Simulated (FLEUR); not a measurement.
Input of a FLEUR MaX-R8.1 (later development tree) run:

inp.xml

```xml
<?xml version="1.0" encoding="UTF-8" standalone="no"?>
<fleurInput fleurInputVersion="0.39">
   <comment>
      NbRh                                                                                                
   </comment>
   <calculationSetup>
      <cutoffs Kmax="4.39" Gmax="13.6" GmaxXC="13.6" numbands="0"/>
      <scfLoop itmax="80" minDistance="0.0001" maxIterBroyd="30" imix="Anderson" alpha="0.05" precondParam="0.0" spinf="2.0" sdNocoIR="T"/>
      <coreElectrons ctail="F" frcor="F" kcrel="0" coretail_lmax="0"/>
      <xcFunctional name="LibXC" relativisticCorrections="F">
         <LibXCName exchange="mgga_x_r2scan" correlation="mgga_c_r2scan"/>
         <AuxGGA exchange="117" correlation="130"/>
      </xcFunctional>
      <magnetism jspins="1"/>
      <soc l_soc="F" theta="0.0" phi="0.0" spav="F"/>
      <expertModes spex="0" secvar="F"/>
      <geometryOptimization l_f="F" forcealpha="1.0" forcemix="BFGS" epsdisp="0.00001" epsforce="0.00001"/>
      <ldaU l_linMix="F" mixParam="0.05" spinf="1.0"/>
   </calculationSetup>
   <cell>
      <bzIntegration valenceElectrons="30.0" mode="hist" fermiSmearingEnergy="0.00183747">
         <kPointListSelection listName="default-1"/>
         <!-- k-points included here -->
         <xi:include xmlns:xi="http://www.w3.org/2001/XInclude" href="kpts.xml"> </xi:include>
      </bzIntegration>
      <!-- symmetry operations included here -->
      <xi:include xmlns:xi="http://www.w3.org/2001/XInclude" href="sym.xml"> </xi:include>
      <bulkLattice scale="1.0">
         <bravaisMatrix>
            <row-1>    5.3706016461132000     0.0000000000000000     0.0000000000000000</row-1>
            <row-2>    0.0000000000000000     5.3706016461132000     0.0000000000000000</row-2>
            <row-3>    0.0000000000000000     0.0000000000000000     7.1979668086014001</row-3>
         </bravaisMatrix>
      </bulkLattice>
   </cell>
   <atomSpecies>
      <species name="Rhodium (Rh)" element="Rh" atomicNumber="45">
         <mtSphere radius="2.23" gridPoints="801" logIncrement="0.016"/>
         <atomicCutoffs lmax="10" lnonsphr="10"/>
         <electronConfig flipSpins="F">
            <coreConfig>(1s1/2) (2s1/2) (2p1/2) (2p3/2) (3s1/2) (3p1/2) (3p3/2) (3d3/2) (3d5/2)</coreConfig>
            <valenceConfig>(4s1/2) (4p1/2) (4p3/2) (5s1/2) (4d3/2) (4d5/2)</valenceConfig>
            <stateOccupation state="(5s1/2)" spinUp="0.500000" spinDown="0.500000"/>
            <stateOccupation state="(4d3/2)" spinUp="1.600000" spinDown="1.600000"/>
            <stateOccupation state="(4d5/2)" spinUp="2.400000" spinDown="2.400000"/>
         </electronConfig>
         <energyParameters s="5" p="5" d="4" f="4"/>
         <lo type="SCLO" l="0" n="4" eDeriv="0"/>
         <lo type="SCLO" l="1" n="4" eDeriv="0"/>
         <lo type="SCLO" l="1" n="4" eDeriv="1"/>
         <lo type="SCLO" l="2" n="4" eDeriv="2"/>
         <lo type="SCLO" l="3" n="4" eDeriv="2"/>
      </species>
      <species name="Niobium (Nb)" element="Nb" atomicNumber="41">
         <mtSphere radius="2.23" gridPoints="801" logIncrement="0.016"/>
         <atomicCutoffs lmax="10" lnonsphr="10"/>
         <electronConfig flipSpins="F">
            <coreConfig>(1s1/2) (2s1/2) (2p1/2) (2p3/2) (3s1/2) (3p1/2) (3p3/2) (3d3/2) (3d5/2)</coreConfig>
            <valenceConfig>(4s1/2) (4p1/2) (4p3/2) (5s1/2) (4d3/2) (4d5/2)</valenceConfig>
            <stateOccupation state="(5s1/2)" spinUp="0.500000" spinDown="0.500000"/>
            <stateOccupation state="(4d3/2)" spinUp="0.800000" spinDown="0.800000"/>
            <stateOccupation state="(4d5/2)" spinUp="1.200000" spinDown="1.200000"/>
         </electronConfig>
         <energyParameters s="5" p="5" d="4" f="4"/>
         <lo type="SCLO" l="0" n="4" eDeriv="0"/>
         <lo type="SCLO" l="1" n="4" eDeriv="0"/>
         <lo type="SCLO" l="1" n="4" eDeriv="1"/>
         <lo type="SCLO" l="2" n="4" eDeriv="2"/>
         <lo type="SCLO" l="3" n="4" eDeriv="2"/>
      </species>
   </atomSpecies>
   <atomGroups>
      <atomGroup species="Rhodium (Rh)">
         <relPos label="                   1">1.000/2.000 1.000/2.000 1.000/2.000</relPos>
         <force calculate="T" relaxXYZ="TTT"/>
      </atomGroup>
      <atomGroup species="Niobium (Nb)">
         <relPos label="                   2">.0000000000 .0000000000 .0000000000</relPos>
         <force calculate="T" relaxXYZ="TTT"/>
      </atomGroup>
   </atomGroups>
   <output dos="F" band="F" slice="F">
      <checks vchk="F" cdinf="F"/>
      <bandDOS minEnergy="-.5*Htr" maxEnergy="0.5*Htr" sigma="0.015" storeEVData="T"/>
      <vacuumDOS vacdos="F" integ="F" star="F" nstars="0" locx1="0.0" locy1="0.0" locx2="0.0" locy2="0.0" nstm="0" tworkf="0.0"/>
      <unfoldingBand unfoldBand="F" supercellX="1" supercellY="1" supercellZ="1"/>
      <plotting iplot="0" polar="F">
         <plot TwoD="T" vec1="  1.0  0.0  0.0" vec2="  0.0  1.0  0.0" vec3="  0.0  0.0  1.0" zero="  0.0  0.0  0.0" file="plot"/>
      </plotting>
      <chargeDensitySlicing numkpt="0" minEigenval="0.0" maxEigenval="0.0" nnne="0" pallst="F"/>
      <specialOutput eonly="F"/>
      <moessbauerParams electricFieldGradient="T" isomerShift="T" coreHyperfine="T" valenceHyperfine="T"/>
      <magneticCircularDichroism mcd="F" energyLo="-10.0" energyUp="0.0"/>
   </output>
  <!-- We include the file relax.xml here to enable relaxations (see documentation) -->
  <xi:include xmlns:xi="http://www.w3.org/2001/XInclude" href="relax.xml"> <xi:fallback/> </xi:include>
</fleurInput>
```

Contents of crystal.txt:

```
NbRh
&input cartesian=F /
2.8420000000  0.0000000000  0.0000000000
0.0000000000  2.8420000000  0.0000000000
0.0000000000  0.0000000000  3.8090000000
1.8897261246
1.0 1.0 1.0

2
45 0.5000000000  0.5000000000  0.5000000000
41 0.0000000000  0.0000000000  0.0000000000

&kpt div1=9 div2=9 div3=7 gamma=T /
```

Potentials or basis: all-electron, FLAPW.

Launch:

```console
$ inpgen -f crystal.txt -profile fastHighL
$ # inp.xml edited to the form shown
$ fleur_MPI
```

Question: Predict the band gap on the k mesh.

Answer: None (metal or under the smearing width).

Core levels (eV from the Fermi level):
| atom | levels |
| --- | --- |
| 1 Rh | 1s1/2 -23024.0, 2s1/2 -3333.9, 2p1/2 -3086.0, 2p3/2 -2941.4, 3s1/2 -592.6, 3p1/2 -495.6, 3p3/2 -470.8, 3d3/2 -299.3, 3d5/2 -294.4 |
| 2 Nb | 1s1/2 -18797.9, 2s1/2 -2626.2, 2p1/2 -2409.3, 2p3/2 -2313.6, 3s1/2 -435.6, 3p1/2 -354.0, 3p3/2 -338.5, 3d3/2 -194.6, 3d5/2 -191.7 |

Caveat: the meta-GGA is that of a development version, with a GGA for the radial functions and cores and without core tails.

Timing: the r2SCAN single point behind this (2 atoms in its input) needed 72 s on one thread of Arm Neoverse V2. Command: `inpgen -f crystal.txt -profile fastHighL; fleur_MPI`. The host was shared, so the time is rough.
